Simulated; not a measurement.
Cr:

```
Cr
1.0
     2.71400    0.00000    0.00000
    -1.35700    2.35039    0.00000
     0.00000    0.00000    4.41000
Cr
2
Direct
  0.66667 0.33333 0.75000
  0.33333 0.66667 0.25000
```

This isn't the form of Cr at room conditions, which is bcc.

Program: an electronic-structure code. Alike in all runs: task band structure; potentials or basis built-in PAW; spin collinear, ferromagnetic start; cell as given; k mesh 11 × 11 × 6; cutoff (eV) 420; smearing fermi-dirac 0.05 eV.

**Question.** Order these runs on this cell by their pressure, lowest first.
A. level LDA
B. level PBE
C. level PBEsol
D. level RPBE
E. level revPBE

**Answer.** A (-38.3 GPa), C (-32.1 GPa), B (-25.5 GPa), E (-6.5 GPa), D (-4.6 GPa).

Caveats: the PAW data sets come from PBE, with cores solved anew for the run's functional, which leaves a small shift of forces and pressure (some runs); the pressure on the cell as given is tens of GPa (some runs); the starting moments weren't kept (some runs); so large a pressure means that the cell lies far from this level's equilibrium, or that cutoff or potentials fall short (some runs).

Cost: 5 timed runs behind this (inputs of 2 atoms) needed 10 s to 2 min of wall time each (median 26 s), on 2 threads of Intel Xeon at 2.5 GHz (Skylake/Cascade Lake). Of these: LDA band structure, 10 s; revPBE band structure, 2 min. This isn't a like-for-like benchmark. The hosts were shared, so the times are rough. The program was a development build.
